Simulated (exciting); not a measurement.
# MgTe (F-43m) in exciting: settings compared

The runs below take MgTe through single point, with PBE, PBEsol.

All numbers are computed with exciting sodium; they aren't measurements. Logs are shortened: lines on timing, memory, paths and dates and some standing lists are left out, and cuts for length are marked.

## 1. The structure

Symmetry: F-43m, No. 216, cubic system. Conventional cell: a = 6.464 Å, b = 6.464 Å, c = 6.464 Å, α = 90.00°, β = 90.00°, γ = 90.00°. Te (site symmetry -43m) has 4 Mg at 2.80 Å as nearest neighbours. Mg (site symmetry -43m) has 4 Te at 2.80 Å as nearest neighbours.

The cell comes from a database or a generator and needn't be the stable form of this composition.

## 2. Single point, PBE

The input, input.xml:

```xml
<input>
  <title>MgTe</title>
  <structure speciespath="./" tshift="false">
    <crystal scale="1">
      <basevect>0.000000000000 6.107592612284 6.107592612284</basevect>
      <basevect>6.107592612284 0.000000000000 6.107592612284</basevect>
      <basevect>6.107592612284 6.107592612284 0.000000000000</basevect>
    </crystal>
    <species speciesfile="Te.xml" rmt="2.3">
      <atom coord="0.250000000000 0.250000000000 0.250000000000"/>
    </species>
    <species speciesfile="Mg.xml" rmt="2">
      <atom coord="0.000000000000 0.000000000000 0.000000000000"/>
    </species>
  </structure>
  <groundstate do="fromscratch" ngridk="7 7 7" rgkmax="7.8" gmaxvr="14" lmaxapw="10" lmaxmat="10" lmaxvr="8" xctype="GGA_PBE" stype="Gaussian" swidth="0.00183747" nempty="10" ValenceRelativity="iora*" epsengy="1e-05" epspot="1e-05" maxscl="60" tforce="true" outputlevel="normal"/>
</input>
```

Potentials or basis: all-electron LAPW+lo, shipped species files, valence relativity iora*.

On the command line:

```bash
OMP_NUM_THREADS=1 exciting_smp
```

INFO.OUT:

```text
================================================================================
EXCITING SODIUM started
[... 10 lines left out ...]

 Lattice vectors (cartesian) :
      0.0000000000      6.1075926123      6.1075926123
      6.1075926123      0.0000000000      6.1075926123
      6.1075926123      6.1075926123      0.0000000000

 Reciprocal lattice vectors (cartesian) :
     -0.5143749515      0.5143749515      0.5143749515
      0.5143749515     -0.5143749515      0.5143749515
      0.5143749515      0.5143749515     -0.5143749515

 Unit cell volume                           :     455.6592374020
 Brillouin zone volume                      :       0.5443765715

 Species :    1 (Te)
     parameters loaded from                 :    Te.xml
     name                                   :    tellurium
     nuclear charge                         :     -52.00000000
     electronic charge                      :      52.00000000
     atomic mass                            :  232600.57070000
     muffin-tin radius                      :       2.30000000
     # of radial points in muffin-tin       :     400

     atomic positions (lattice) :
       1 :   0.25000000  0.25000000  0.25000000

 Species :    2 (Mg)
     parameters loaded from                 :    Mg.xml
     name                                   :    magnesium
     nuclear charge                         :     -12.00000000
     electronic charge                      :      12.00000000
     atomic mass                            :   44305.30463000
     muffin-tin radius                      :       2.00000000
     # of radial points in muffin-tin       :     300

     atomic positions (lattice) :
       1 :   0.00000000  0.00000000  0.00000000

 Total number of atoms per unit cell        :       2

 Spin treatment                             :    spin-unpolarised

 Number of Bravais lattice symmetries       :      48
 Number of crystal symmetries               :      24

 k-point grid                               :       7    7    7
 Total number of k-points                   :      30
 k-point set is reduced with crystal symmetries

 R^MT_min * |G+k|_max (rgkmax)              :       7.80000000
 Species with R^MT_min                      :       2 (Mg)
 Maximum |G+k| for APW functions            :       3.90000000
 Maximum |G| for potential and density      :      14.00000000

 G-vector grid sizes                        :      40    40    40
 Total number of G-vectors                  :   21187

 Maximum angular momentum used for
     APW functions                          :      10
     computing H and O matrix elements      :      10
     potential and density                  :       8
     inner part of muffin-tin               :       2

 Total nuclear charge                       :     -64.00000000
 Total electronic charge                    :      64.00000000
 Total core charge                          :      38.00000000
 Total valence charge                       :      26.00000000

 Number of empty states                     :      10
 Total number of valence states             :      24

 Maximum Hamiltonian size                   :     493
 Maximum number of plane-waves              :     471
 Total number of local-orbitals             :      22

 Exchange-correlation type                  :      20
     Perdew-Burke-Ernzerhof, Phys. Rev. Lett. 77, 3865 (1996)
     Generalised gradient approximation (GGA)

 Smearing scheme                            :    Gaussian
 Smearing width                             :       0.00183747

[... 17 lines left out ...]
+ SCF iteration number :    1                                                  +
++++++++++++++++++++++++++++++++++++++++++++++++++++++++++++++++++++++++++++++++
 Total energy                               :     -7000.99792886
 _______________________________________________________________
 Fermi energy                               :         0.10623564
 Kinetic energy                             :      7385.95160727
 Coulomb energy                             :    -14194.23378439
 Exchange energy                            :      -189.46604254
 Correlation energy                         :        -3.24970920

 DOS at Fermi energy (states/Ha/cell)       :         0.00000000

 Electron charges :
     core                                   :        38.00000000
     core leakage                           :         0.00213591
     valence                                :        26.00000000
     interstitial                           :         4.50912186
     charge in muffin-tin spheres :
                  atom     1    Te          :        49.24417478
                  atom     2    Mg          :        10.24670336
     total charge in muffin-tins            :        59.49087814
     total charge                           :        64.00000000

 Estimated fundamental gap                  :         0.09705286
        valence-band maximum at    1      0.0000  0.0000  0.0000
     conduction-band minimum at    1      0.0000  0.0000  0.0000

++++++++++++++++++++++++++++++++++++++++++++++++++++++++++++++++++++++++++++++++
+ SCF iteration number :    2                                                  +
++++++++++++++++++++++++++++++++++++++++++++++++++++++++++++++++++++++++++++++++
 Total energy                               :     -6998.80876109
 _______________________________________________________________
 Fermi energy                               :         0.11099250
 Kinetic energy                             :      7387.46004478
 Coulomb energy                             :    -14193.59118297
 Exchange energy                            :      -189.42813619
 Correlation energy                         :        -3.24948672

 DOS at Fermi energy (states/Ha/cell)       :         0.00000000

 Electron charges :
     core                                   :        38.00000000
     core leakage                           :         0.00214824
     valence                                :        26.00000000
     interstitial                           :         4.55704101
     charge in muffin-tin spheres :
                  atom     1    Te          :        49.18170235
                  atom     2    Mg          :        10.26125664
     total charge in muffin-tins            :        59.44295899
     total charge                           :        64.00000000

 Estimated fundamental gap                  :         0.09250820
        valence-band maximum at    1      0.0000  0.0000  0.0000
     conduction-band minimum at    1      0.0000  0.0000  0.0000

 RMS change in effective potential (target) :  0.296847      ( 0.100000E-04)
 Absolute change in total energy   (target) :   2.18917      ( 0.100000E-04)
 Charge distance                   (target) :  0.222653E-02  ( 0.100000E-04)
 Abs. change in max-nonIBS-force   (target) :   0.00000      ( 0.500000E-04)

++++++++++++++++++++++++++++++++++++++++++++++++++++++++++++++++++++++++++++++++
+ SCF iteration number :    3                                                  +
++++++++++++++++++++++++++++++++++++++++++++++++++++++++++++++++++++++++++++++++
 Total energy                               :     -6997.77356179
 _______________________________________________________________
 Fermi energy                               :         0.11377149
 Kinetic energy                             :      7388.16818574
 Coulomb energy                             :    -14193.28293849
 Exchange energy                            :      -189.40938450
 Correlation energy                         :        -3.24942453
[... 465 lines left out ...]
 Electron charges :
     core                                   :        38.00000000
     core leakage                           :         0.00213464
     valence                                :        26.00000000
     interstitial                           :         4.60959284
     charge in muffin-tin spheres :
                  atom     1    Te          :        49.11070942
                  atom     2    Mg          :        10.27969774
     total charge in muffin-tins            :        59.39040716
     total charge                           :        64.00000000

 Estimated fundamental gap                  :         0.08887839
        valence-band maximum at    1      0.0000  0.0000  0.0000
     conduction-band minimum at    1      0.0000  0.0000  0.0000

 RMS change in effective potential (target) :  0.267782E-07  ( 0.100000E-04)
 Absolute change in total energy   (target) :  0.514061E-05  ( 0.100000E-04)
 Charge distance                   (target) :  0.394995E-08  ( 0.100000E-04)
 Abs. change in max-nonIBS-force   (target) :   0.00000      ( 0.500000E-04)

++++++++++++++++++++++++++++++++++++++++++++++++++++++++++++++++++++++++++++++++
+ SCF iteration number :   18                                                  +
++++++++++++++++++++++++++++++++++++++++++++++++++++++++++++++++++++++++++++++++
 Total energy                               :     -6997.30728585
 _______________________________________________________________
 Fermi energy                               :         0.11727407
 Kinetic energy                             :      7388.42527255
 Coulomb energy                             :    -14193.08252686
 Exchange energy                            :      -189.40054683
 Correlation energy                         :        -3.24948472

 DOS at Fermi energy (states/Ha/cell)       :         0.00000000

 Electron charges :
     core                                   :        38.00000000
     core leakage                           :         0.00213464
     valence                                :        26.00000000
     interstitial                           :         4.60959291
     charge in muffin-tin spheres :
                  atom     1    Te          :        49.11070933
                  atom     2    Mg          :        10.27969776
     total charge in muffin-tins            :        59.39040709
     total charge                           :        64.00000000

 Estimated fundamental gap                  :         0.08887838
        valence-band maximum at    1      0.0000  0.0000  0.0000
     conduction-band minimum at    1      0.0000  0.0000  0.0000

 RMS change in effective potential (target) :  0.318422E-07  ( 0.100000E-04)
 Absolute change in total energy   (target) :  0.461131E-05  ( 0.100000E-04)
 Charge distance                   (target) :  0.348322E-08  ( 0.100000E-04)
 Abs. change in max-nonIBS-force   (target) :   0.00000      ( 0.500000E-04)

++++++++++++++++++++++++++++++++++++++++++++++++++++++++++++++++++++++++++++++++
| Convergency criteria checked for the last 2 iterations                       +
| Convergence targets achieved. Performing final SCF iteration                 +
++++++++++++++++++++++++++++++++++++++++++++++++++++++++++++++++++++++++++++++++
 Total energy                               :     -6997.30728674
 _______________________________________________________________
 Fermi energy                               :         0.11727407
 Kinetic energy                             :      7388.42527182
 Coulomb energy                             :    -14193.08252700
 Exchange energy                            :      -189.40054685
 Correlation energy                         :        -3.24948472

 DOS at Fermi energy (states/Ha/cell)       :         0.00000000

 Electron charges :
     core                                   :        38.00000000
     core leakage                           :         0.00213464
     valence                                :        26.00000000
     interstitial                           :         4.60959288
     charge in muffin-tin spheres :
                  atom     1    Te          :        49.11070936
                  atom     2    Mg          :        10.27969775
     total charge in muffin-tins            :        59.39040712
     total charge                           :        64.00000000

 Estimated fundamental gap                  :         0.08887838
        valence-band maximum at    1      0.0000  0.0000  0.0000
     conduction-band minimum at    1      0.0000  0.0000  0.0000

++++++++++++++++++++++++++++++++++++++++++++++++++++++++++++++++++++++++++++++++
+ Self-consistent loop stopped                                                 +
++++++++++++++++++++++++++++++++++++++++++++++++++++++++++++++++++++++++++++++++
 STATE.OUT is written

--------------------------------------------------------------------------------
- Writing atomic positions and forces                                          -
--------------------------------------------------------------------------------

 Atomic positions (lattice) :
 atom     1  Te  :     0.25000000    0.25000000    0.25000000
 atom     2  Mg  :     0.00000000    0.00000000    0.00000000

 Total atomic forces including IBS (cartesian) :
 atom     1  Te  :     0.00000000   -0.00000000   -0.00000000
 atom     2  Mg  :    -0.00000000    0.00000000    0.00000000

 Atomic force components including IBS (cartesian) :
 atom     1  Te  :     0.00000000   -0.00000000   -0.00000000   HF force
                 :     0.00000000    0.00000000    0.00000000   core correction
                 :     0.00000000   -0.00000000    0.00000000   IBS correction
 atom     2  Mg  :    -0.00000000    0.00000000    0.00000000   HF force
                 :    -0.00000000   -0.00000000   -0.00000000   core correction
                 :    -0.00000000    0.00000000   -0.00000000   IBS correction

********************************************************************************
* Groundstate module stopped                                                   *
********************************************************************************

================================================================================
| EXCITING SODIUM stopped                                                      =
================================================================================
```

It took 2.9 min on 1 thread of Arm Neoverse V2, shared host; peak memory 0.16 GiB.

Results:

* Free energy: -190406.4313 eV
* Band gap on the k mesh: 2.42 eV, direct
* All electrons inside the program's atomic spheres: Te 49.11; Mg 10.28 (radii Te 2.3, Mg 2.0 bohr)

Caveat: spin-orbit coupling is left out, which moves the levels of the heavy elements. A hybrid or GW would open this gap; PBE tends to underestimate it.

(Part 1 of 2 ends here.)
